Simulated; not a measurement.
## SnO2: the effect of functional

Crystal: SnO2.

```xyz
3
Lattice="1.6384 0.9459 4.8638 -1.6384 0.9459 4.8638 0.0000 -1.8918 4.8638" Properties=species:S:1:pos:R:3 pbc="T T T"
Sn    0.0000    0.0000    7.2956
O     0.0000    0.0000   11.1307
O     0.0000    0.0000    3.4606
```

Measurements of this composition are mostly on another form, of space group No. 136.

The cell isn't the ideal one: volume scaled by 1.04.

Alike in all runs:

- Program: an electronic-structure code
- Task: single point
- Potentials or basis: all-electron LAPW, scalar-relativistic
- Cutoff: 343 eV (chosen from the basis error)
- Basis error allowed: 0.002 eV/atom
- k mesh: 10 × 10 × 10
- Occupations: fermi-dirac, width 0.05 eV
- Spin: no spin polarisation

```tsv
functional	gap on the mesh (eV)	pressure (GPa)	largest force (eV/Å)
LDA	?	?	?
PBEsol	1.64	-9.8	0.76
r2SCAN	2.18	-12.0	1.01
```

**Question.** What does the run with functional LDA give?

**Answer.** gap on the mesh 1.54 eV; pressure -13.5 GPa; largest force 1.03 eV/Å.

Caveats: spin-orbit coupling is left out, which moves the levels of the heavy elements; forces of over 1 eV/Å show positions far from the minimum, so gaps and moduli don't describe the material at rest (some runs).

A k mesh can miss the band edges.

Wall times with 3 atoms in the input: LDA single point, 24 s; PBEsol single point, 26 s; r2SCAN single point, 33 s. They ran on 2 threads of Intel Xeon at 2.7 GHz. The times give a sense of scale, and aren't a controlled comparison. The hosts were shared, and the program was a development build.
